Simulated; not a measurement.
# LaSF: the band gap up the ladder of functionals

An exercise on one series of results from a longer session: the logs are not shown, and one member is left open.

Program: an electronic-structure code. PAW datasets, plane waves. No spin polarisation and no zero-point or thermal motion.

### The system as given

The cell was relaxed beforehand with r2SCAN.

The symmetry is P4/nmm (No. 129, tetragonal); a = 4.054 Å, c = 6.972 Å in the conventional setting, 19.10 Å³ an atom. La has 4 F at 2.58 Å and 5 S at 2.94–2.98 Å; S has 5 La at 2.94–2.98 Å and 4 F at 3.16 Å; F has 4 La at 2.58 Å and 4 F at 2.87 Å and 4 S at 3.16 Å.

Coordinates:

```cif
data_structure
_symmetry_space_group_name_H-M 'P 1'
_symmetry_Int_Tables_number 1
_cell_length_a 4.0542
_cell_length_b 4.0542
_cell_length_c 6.9716
_cell_angle_alpha 90.000
_cell_angle_beta 90.000
_cell_angle_gamma 90.000
_cell_volume 114.59
loop_
_atom_site_label
_atom_site_type_symbol
_atom_site_fract_x
_atom_site_fract_y
_atom_site_fract_z
_atom_site_occupancy
La1 La 0.50000 0.00000 0.22993 1
La2 La 0.00000 0.50000 0.77007 1
S1 S 0.50000 0.00000 0.65164 1
S2 S 0.00000 0.50000 0.34836 1
F1 F 0.00000 0.00000 0.00000 1
F2 F 0.50000 0.50000 0.00000 1
```

The first run:

Input file input.yaml:

```yaml
crystal:
  lattice:
    - [4.0541825073, 0.0, 0.0]
    - [0.0, 4.0541825073, 0.0]
    - [0.0, 0.0, 6.9715860125]
  atoms:
    - { symbol: La, position: [0.5, 0.0, 0.2299285851] }
    - { symbol: La, position: [0.0, 0.5, 0.7700714149] }
    - { symbol: S, position: [0.5, 0.0, 0.651636792] }
    - { symbol: S, position: [0.0, 0.5, 0.348363208] }
    - { symbol: F, position: [0.0, 0.0, 0.0] }
    - { symbol: F, position: [0.5, 0.5, 0.0] }
kpoints:
  mp_grid: { grid: [6, 6, 4] }
  band_path:
    path:
      - [[0.0, 0.0, 0.0], [-1.476129767518e-51, 0.5, -1.29067806e-34], [0.5, 0.5, -6.080053671076e-35], [0.0, 0.0, 0.0], [1.288650568615e-52, 8.094013070438e-53, 0.5], [-3.2742046658e-51, 0.5, 0.5], [0.5, 0.5, 0.5], [1.288650568615e-52, 8.094013070438e-53, 0.5]]
      - [[-1.476129767518e-51, 0.5, -1.29067806e-34], [-3.2742046658e-51, 0.5, 0.5]]
      - [[0.5, 0.5, -6.080053671076e-35], [0.5, 0.5, 0.5]]
    npoints: 10
hamiltonian:
  xc: pbe
scf:
  occupations: { method: fermi_dirac, width: 0.02 }
  n_extra_bands: 5
output:
  forces: true
  stress: true
  eigenvalues: true
```

Started as:

```console
$ dft run input.yaml --threads 2 --pin off --max-ram 20275MiB --backend cpu --events-out ev --progress --plain --runs-dir out
```

Steps of the session up to this table: PBE band path; r2SCAN at the same geometry; HSE06; PBE+SOC; PBE0 at the same geometry; LDA; Single point with DDH-PBE0; r2SCAN0 at the same geometry.

One table of the session follows, with a row left open; its other results are not shown here.

| level | gap (eV) |
| --- | --- |
| PBE | 1.49 |
| r2SCAN | 1.87 |
| HSE06 | 2.41 |
| PBE+SOC | ? |
| PBE0 | 3.11 |
| LDA | 1.34 |
| DDH-PBE0 | 2.64 |
| r2SCAN0 | 3.37 |

Q: Estimate the row for PBE+SOC from the others.

The run gave: gap (eV): 1.46. In the column «gap (eV)» it lies between LDA (1.34) and PBE (1.49).

Meshes: PBE 6×6×4, r2SCAN 6×6×4, HSE06 4×4×2, PBE+SOC 6×6×4, PBE0 4×4×2, LDA 6×6×4, DDH-PBE0 4×4×2, r2SCAN0 4×4×2

What this shows: The gap runs from 1.34 eV (LDA) to 3.37 eV (r2SCAN0). PBE reaches 62 % of the HSE06 value, and r2SCAN 78 %. PBE0 lies 0.70 eV above HSE06, which differs from it by screening the long-range exchange.

Caveats from the session: Warnings in the runs' records: stress scf threshold loose, stress exchange threshold loose.

Time and hardware: 8 timed runs behind this (inputs of 6 atoms) needed 3.8 to 37 s of wall time each (median 13 s), on 2 threads of AMD EPYC 7R13 (Zen 3), plus one NVIDIA H100 GPU for 5 of the runs. Among them: LDA single point, 3.8 s on 2 threads; PBE band structure, 5.9 s on 2 threads; r2SCAN single point, 7.7 s on 2 threads; HSE06 single point, 19 s on one NVIDIA H100 GPU, with 2 threads; PBE0 single point, 19 s on one NVIDIA H100 GPU, with 2 threads; r2SCAN0 single point, 36 s on one NVIDIA H100 GPU, with 2 threads. Each time covers all that its run computed. The hosts were shared, and the program was a development build.
